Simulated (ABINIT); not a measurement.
# CdSe (F-43m) in ABINIT: settings compared, part 2 of 3

ABINIT 10.8.3 (patched build). Earlier steps stand in the parts before.

### Step 3. Equation of state, revPBE+D3

Contents of run.abi:

```
# Datasets: one volume each
ndtset 7
getwfk -1
scalecart1 3*0.9795861087
scalecart2 3*0.9864848297
scalecart3 3*0.9932883884
scalecart4 3*1.0000000000
scalecart5 3*1.0066227096
scalecart6 3*1.0131594038
scalecart7 3*1.0196128224

# Pseudopotentials
pp_dirpath "./"
pseudos "Cd.GGA_PBE-JTH.xml, Se.GGA_PBE-JTH.xml"

# Structure
acell 3*1.0 Angstrom
rprim
     0.0000000000     3.0702711986     3.0702711986
     3.0702711986     0.0000000000     3.0702711986
     3.0702711986     3.0702711986     0.0000000000
ntypat 2
znucl 48 34
natom 2
typat 1 2
xred
     0.0000000000     0.0000000000     0.0000000000
     0.2500000000     0.2500000000     0.2500000000

# Plane-wave basis
ecut 17.0
pawecutdg 34.0

# k points
kptopt 1
ngkpt 8 8 8
nshiftk 1
shiftk 0.0 0.0 0.0

# Exchange and correlation
ixc 14
vdw_xc 6

# Bands and occupations
nband 13
occopt 3
tsmear 0.05 eV

# SCF cycle
nstep 100
tolvrs 1.0e-9

# Output
iomode 3
prtwf 1
prtden 0
prteig 0
prtebands 0
enunit 2
```

Potentials or basis: JTH PAW PBE v2.0.

The run is started by

```sh
$ abinit run.abi > log 2>&1
```

run.abo:

```text
.Version 10.8.3 of ABINIT
 DATASET    1 : space group F-4 3 m (#216); Bravais cF (face-center cubic)
================================================================================
 Values of the parameters that define the memory need for DATASET  1.
     intxc =       0    ionmov =       0      iscf =      17    lmnmax =      18
     lnmax =       6     mgfft =      30  mpssoang =       3    mqgrid =    3001
     natom =       2  nloc_mem =       2    nspden =       1   nspinor =       1
    nsppol =       1      nsym =      24    n1xccc =       1    ntypat =       2
    occopt =       3   xclevel =       2
       mpw =        1249          nfft =       27000          nkpt =          29
 PAW method is used; the additional fine FFT grid is defined by:
   mgfftf=        45    nfftf =     91125
================================================================================
================================================================================
[... 71 lines left out ...]
 DATASET    7 : space group F-4 3 m (#216); Bravais cF (face-center cubic)
================================================================================
 Values of the parameters that define the memory need for DATASET  7.
     intxc =       0    ionmov =       0      iscf =      17    lmnmax =      18
     lnmax =       6     mgfft =      32  mpssoang =       3    mqgrid =    3001
     natom =       2  nloc_mem =       2    nspden =       1   nspinor =       1
    nsppol =       1      nsym =      24    n1xccc =       1    ntypat =       2
    occopt =       3   xclevel =       2
       mpw =        1399          nfft =       32768          nkpt =          29
 PAW method is used; the additional fine FFT grid is defined by:
   mgfftf=        45    nfftf =     91125
================================================================================
================================================================================

--------------------------------------------------------------------------------
------------- Echo of variables that govern the present computation ------------
--------------------------------------------------------------------------------
 -outvars: echo values of preprocessed input variables --------
            acell      1.8897261259E+00  1.8897261259E+00  1.8897261259E+00 Bohr
              amu      1.12411000E+02  7.89600000E+01
             ecut      1.70000000E+01 Hartree
           enunit           2
           getwfk          -1
              ixc          14
           jdtset        1    2    3    4    5    6    7
[... 148 lines left out ...]
 Spheres core radius: rc_sph= 2.21132333
 Shapefunction is BESSEL type: shapef(r,l)=aa(1,l)*jl(q(1,l)*r)+aa(2,l)*jl(q(2,l)*r)
 Radius for shape functions =  2.00656599
 Compensation charge density is not taken into account in XC energy/potential

   1.02651429E+03                                ecore*ucvol(ha*bohr**3)
--------------------------------------------------------------------------------

[... 1325 lines left out ...]
-Cartesian components of stress tensor (GPa)         [Pressure= -3.6233E+00 GPa]
- sigma(1 1)=  3.62333787E+00  sigma(3 2)=  0.00000000E+00
- sigma(2 2)=  3.62333787E+00  sigma(3 1)=  0.00000000E+00
- sigma(3 3)=  3.62333787E+00  sigma(2 1)=  0.00000000E+00

== END DATASET(S) ==============================================================
================================================================================

 -outvars: echo values of variables after computation  --------
            acell      1.8897261259E+00  1.8897261259E+00  1.8897261259E+00 Bohr
           etotal1    -5.7135058260E+01
           etotal2    -5.7135415489E+01
           etotal3    -5.7135477862E+01
           etotal4    -5.7135266216E+01
           etotal5    -5.7134829794E+01
           etotal6    -5.7134196041E+01
           etotal7    -5.7133392527E+01
            fcart1    -1.1844068770E-29 -7.4025429816E-30  1.1844068770E-29
                       1.1844068770E-29  7.4025429816E-30 -1.1844068770E-29
            fcart2    -2.3522480810E-29  1.8578050668E-46  2.3522480810E-29
                       2.3522480810E-29 -1.8578050668E-46 -2.3522480810E-29
            fcart3    -0.0000000000E+00 -0.0000000000E+00 -0.0000000000E+00
                      -0.0000000000E+00 -0.0000000000E+00 -0.0000000000E+00
            fcart4    -0.0000000000E+00 -0.0000000000E+00 -0.0000000000E+00
                      -0.0000000000E+00 -0.0000000000E+00 -0.0000000000E+00
            fcart5    -2.8814880509E-30 -7.2037201273E-30  5.7629761019E-30
                       2.8814880509E-30  7.2037201273E-30 -5.7629761019E-30
[... 38 lines left out ...]
                       0.0000000000E+00  0.0000000000E+00  0.0000000000E+00
           xangst1     0.0000000000E+00  0.0000000000E+00  0.0000000000E+00
                       1.5037975080E+00  1.5037975080E+00  1.5037975080E+00
           xangst2     0.0000000000E+00  0.0000000000E+00  0.0000000000E+00
                       1.5143879802E+00  1.5143879802E+00  1.5143879802E+00
           xangst3     0.0000000000E+00  0.0000000000E+00  0.0000000000E+00
                       1.5248323654E+00  1.5248323654E+00  1.5248323654E+00
           xangst4     0.0000000000E+00  0.0000000000E+00  0.0000000000E+00
                       1.5351355993E+00  1.5351355993E+00  1.5351355993E+00
           xangst5     0.0000000000E+00  0.0000000000E+00  0.0000000000E+00
                       1.5453023566E+00  1.5453023566E+00  1.5453023566E+00
           xangst6     0.0000000000E+00  0.0000000000E+00  0.0000000000E+00
                       1.5553370685E+00  1.5553370685E+00  1.5553370685E+00
           xangst7     0.0000000000E+00  0.0000000000E+00  0.0000000000E+00
                       1.5652439412E+00  1.5652439412E+00  1.5652439412E+00
             xred      0.0000000000E+00  0.0000000000E+00  0.0000000000E+00
                       2.5000000000E-01  2.5000000000E-01  2.5000000000E-01
 Calculation completed.
```

What came out:

```
Equilibrium volume                      : 28.19 Å³/atom
Bulk modulus                            : 51 GPa
Pressure derivative of the bulk modulus : 6.0 (rough: it moves with the points fitted)
```

Energy against volume, from the lowest point:
| volume (Å³/atom) | energy (meV/atom) |
| --- | --- |
| 27.206 | 5.71 |
| 27.784 | 0.85 |
| 28.363 | 0.00 |
| 28.942 | 2.88 |
| 29.521 | 8.82 |
| 30.100 | 17.44 |
| 30.679 | 28.37 |

Caveat: the cutoff is too short for stress, so the log's stress isn't used; pressures at fixed basis lie under the slope of the energies; the PAW data sets were made with another functional, which shifts forces and pressure a little.

### Step 4. Equation of state, LDA

Edit run.abi of step 3 so:

```diff
@@ -1,2 +1 @@
-# Datasets: one volume each
 ndtset 7
@@ -11,7 +10,5 @@
 
-# Pseudopotentials
 pp_dirpath "./"
-pseudos "Cd.GGA_PBE-JTH.xml, Se.GGA_PBE-JTH.xml"
+pseudos "Cd.LDA_PW-JTH.xml, Se.LDA_PW-JTH.xml"
 
-# Structure
 acell 3*1.0 Angstrom
@@ -29,7 +26,5 @@
 
-# Plane-wave basis
-ecut 17.0
+ecut 462.593566 eV
 pawecutdg 34.0
 
-# k points
 kptopt 1
@@ -39,7 +34,4 @@
 
-# Exchange and correlation
-ixc 14
-vdw_xc 6
+ixc 7
 
-# Bands and occupations
 nband 13
@@ -48,3 +40,2 @@
 
-# SCF cycle
 nstep 100
@@ -52,3 +43,2 @@
 
-# Output
 iomode 3
@@ -58,2 +48 @@
 prtebands 0
-enunit 2
```

Potentials or basis: JTH PAW LDA v2.0.

The run is started by

```sh
$ abinit run.abi > log 2>&1
```

run.abo:

```text
.Version 10.8.3 of ABINIT
 DATASET    1 : space group F-4 3 m (#216); Bravais cF (face-center cubic)
================================================================================
 Values of the parameters that define the memory need for DATASET  1.
     intxc =       0    ionmov =       0      iscf =      17    lmnmax =      18
     lnmax =       6     mgfft =      30  mpssoang =       3    mqgrid =    3001
     natom =       2  nloc_mem =       2    nspden =       1   nspinor =       1
    nsppol =       1      nsym =      24    n1xccc =       1    ntypat =       2
    occopt =       3   xclevel =       1
       mpw =        1249          nfft =       27000          nkpt =          29
 PAW method is used; the additional fine FFT grid is defined by:
   mgfftf=        45    nfftf =     91125
================================================================================
================================================================================
[... 71 lines left out ...]
 DATASET    7 : space group F-4 3 m (#216); Bravais cF (face-center cubic)
================================================================================
 Values of the parameters that define the memory need for DATASET  7.
     intxc =       0    ionmov =       0      iscf =      17    lmnmax =      18
     lnmax =       6     mgfft =      32  mpssoang =       3    mqgrid =    3001
     natom =       2  nloc_mem =       2    nspden =       1   nspinor =       1
    nsppol =       1      nsym =      24    n1xccc =       1    ntypat =       2
    occopt =       3   xclevel =       1
       mpw =        1399          nfft =       32768          nkpt =          29
 PAW method is used; the additional fine FFT grid is defined by:
   mgfftf=        45    nfftf =     91125
================================================================================
================================================================================

--------------------------------------------------------------------------------
------------- Echo of variables that govern the present computation ------------
--------------------------------------------------------------------------------
 -outvars: echo values of preprocessed input variables --------
            acell      1.8897261259E+00  1.8897261259E+00  1.8897261259E+00 Bohr
              amu      1.12411000E+02  7.89600000E+01
             ecut      1.70000000E+01 Hartree
           getwfk          -1
              ixc           7
           jdtset        1    2    3    4    5    6    7
         kptrlatt        8    0    0      0    8    0      0    0    8
          kptrlen1     6.43018116E+01
          kptrlen2     6.47546562E+01
          kptrlen3     6.52012541E+01
          kptrlen4     6.56418165E+01
          kptrlen5     6.60765432E+01
          kptrlen6     6.65056237E+01
          kptrlen7     6.69292378E+01
            natom           2
            nband          13
           ndtset           7
            ngfft1         30      30      30
            ngfft2         32      32      32
            ngfft3         32      32      32
            ngfft4         32      32      32
            ngfft5         32      32      32
            ngfft6         32      32      32
            ngfft7         32      32      32
          ngfftdg          45      45      45
             nkpt          29
            nstep         100
             nsym          24
           ntypat           2
           occopt           3
        pawecutdg      3.40000000E+01 Hartree
           prtden           0
[... 36 lines left out ...]
           xangst5     0.0000000000E+00  0.0000000000E+00  0.0000000000E+00
                       1.5453023566E+00  1.5453023566E+00  1.5453023566E+00
           xangst6     0.0000000000E+00  0.0000000000E+00  0.0000000000E+00
                       1.5553370685E+00  1.5553370685E+00  1.5553370685E+00
           xangst7     0.0000000000E+00  0.0000000000E+00  0.0000000000E+00
                       1.5652439412E+00  1.5652439412E+00  1.5652439412E+00
            xcart1     0.0000000000E+00  0.0000000000E+00  0.0000000000E+00
                       2.8417654390E+00  2.8417654390E+00  2.8417654390E+00
            xcart2     0.0000000000E+00  0.0000000000E+00  0.0000000000E+00
                       2.8617785310E+00  2.8617785310E+00  2.8617785310E+00
            xcart3     0.0000000000E+00  0.0000000000E+00  0.0000000000E+00
                       2.8815155585E+00  2.8815155585E+00  2.8815155585E+00
            xcart4     0.0000000000E+00  0.0000000000E+00  0.0000000000E+00
                       2.9009858488E+00  2.9009858488E+00  2.9009858488E+00
            xcart5     0.0000000000E+00  0.0000000000E+00  0.0000000000E+00
                       2.9201982356E+00  2.9201982356E+00  2.9201982356E+00
            xcart6     0.0000000000E+00  0.0000000000E+00  0.0000000000E+00
                       2.9391610930E+00  2.9391610930E+00  2.9391610930E+00
            xcart7     0.0000000000E+00  0.0000000000E+00  0.0000000000E+00
                       2.9578823690E+00  2.9578823690E+00  2.9578823690E+00
             xred      0.0000000000E+00  0.0000000000E+00  0.0000000000E+00
                       2.5000000000E-01  2.5000000000E-01  2.5000000000E-01
            znucl       48.00000   34.00000

================================================================================

 chkinp: Checking input parameters for consistency, jdtset=   1.

 chkinp: Checking input parameters for consistency, jdtset=   2.
[... 40 lines left out ...]
 getcut: wavevector=  0.0000  0.0000  0.0000  ngfft=  45  45  45
         ecut(hartree)=     34.000   => boxcut(ratio)=   2.08552

--- Pseudopotential description ------------------------------------------------
- pspini: atom type   1  psp file is ./Cd.LDA_PW-JTH.xml
 Pseudopotential format is: paw10
 basis_size (lnmax)=  6 (lmn_size= 18), orbitals=   0   0   1   1   2   2
 Spheres core radius: rc_sph= 2.50233826
 Shapefunction is BESSEL type: shapef(r,l)=aa(1,l)*jl(q(1,l)*r)+aa(2,l)*jl(q(2,l)*r)
 Radius for shape functions =  2.31074885
 Compensation charge density is not taken into account in XC energy/potential

- pspini: atom type   2  psp file is ./Se.LDA_PW-JTH.xml
 Pseudopotential format is: paw10
 basis_size (lnmax)=  4 (lmn_size=  8), orbitals=   0   0   1   1
 Spheres core radius: rc_sph= 2.21132333
 Shapefunction is BESSEL type: shapef(r,l)=aa(1,l)*jl(q(1,l)*r)+aa(2,l)*jl(q(2,l)*r)
 Radius for shape functions =  2.00656599
 Compensation charge density is not taken into account in XC energy/potential

   1.00008315E+03                                ecore*ucvol(ha*bohr**3)
--------------------------------------------------------------------------------

[... 1264 lines left out ...]
-Cartesian components of stress tensor (GPa)         [Pressure= -5.6447E+00 GPa]
- sigma(1 1)=  5.64468701E+00  sigma(3 2)=  0.00000000E+00
- sigma(2 2)=  5.64468701E+00  sigma(3 1)=  0.00000000E+00
- sigma(3 3)=  5.64468701E+00  sigma(2 1)=  0.00000000E+00

== END DATASET(S) ==============================================================
================================================================================

 -outvars: echo values of variables after computation  --------
            acell      1.8897261259E+00  1.8897261259E+00  1.8897261259E+00 Bohr
           etotal1    -5.7393085360E+01
           etotal2    -5.7392888797E+01
           etotal3    -5.7392407139E+01
           etotal4    -5.7391669984E+01
           etotal5    -5.7390703748E+01
           etotal6    -5.7389540020E+01
           etotal7    -5.7388207082E+01
            fcart1     9.2531787269E-32  9.2531787269E-32 -2.7759536181E-31
                      -9.2531787269E-32 -9.2531787269E-32  2.7759536181E-31
            fcart2    -7.3507752532E-31  1.1026162880E-30  2.4798108922E-47
                       7.3507752532E-31 -1.1026162880E-30 -2.4798108922E-47
            fcart3    -0.0000000000E+00 -0.0000000000E+00 -0.0000000000E+00
                      -0.0000000000E+00 -0.0000000000E+00 -0.0000000000E+00
            fcart4     9.0642853422E-32  9.0642853422E-32 -2.7192856027E-31
                      -9.0642853422E-32 -9.0642853422E-32  2.7192856027E-31
            fcart5    -3.6018600637E-31  7.2037201273E-31 -3.6018600637E-31
                       3.6018600637E-31 -7.2037201273E-31  3.6018600637E-31
[... 38 lines left out ...]
                       0.0000000000E+00  0.0000000000E+00  0.0000000000E+00
           xangst1     0.0000000000E+00  0.0000000000E+00  0.0000000000E+00
                       1.5037975080E+00  1.5037975080E+00  1.5037975080E+00
           xangst2     0.0000000000E+00  0.0000000000E+00  0.0000000000E+00
                       1.5143879802E+00  1.5143879802E+00  1.5143879802E+00
           xangst3     0.0000000000E+00  0.0000000000E+00  0.0000000000E+00
                       1.5248323654E+00  1.5248323654E+00  1.5248323654E+00
           xangst4     0.0000000000E+00  0.0000000000E+00  0.0000000000E+00
                       1.5351355993E+00  1.5351355993E+00  1.5351355993E+00
           xangst5     0.0000000000E+00  0.0000000000E+00  0.0000000000E+00
                       1.5453023566E+00  1.5453023566E+00  1.5453023566E+00
           xangst6     0.0000000000E+00  0.0000000000E+00  0.0000000000E+00
                       1.5553370685E+00  1.5553370685E+00  1.5553370685E+00
           xangst7     0.0000000000E+00  0.0000000000E+00  0.0000000000E+00
                       1.5652439412E+00  1.5652439412E+00  1.5652439412E+00
             xred      0.0000000000E+00  0.0000000000E+00  0.0000000000E+00
                       2.5000000000E-01  2.5000000000E-01  2.5000000000E-01
 Calculation completed.
```

Results:

```
Equilibrium volume : 27.14 Å³/atom (rough: see the caveat)
Bulk modulus       : 59 GPa (rough)
```

Energy against volume, from the lowest point:
```tsv
volume (Å³/atom)	energy (meV/atom)
27.206	0.00
27.784	2.67
28.363	9.23
28.942	19.26
29.521	32.40
30.100	48.24
30.679	66.37
```

Caveat: the cutoff is too short for stress, so the log's stress isn't used; pressures at fixed basis lie under the slope of the energies; the minimum lies near or beyond the end of the volumes run.

(Part 2 of 3 ends here.)
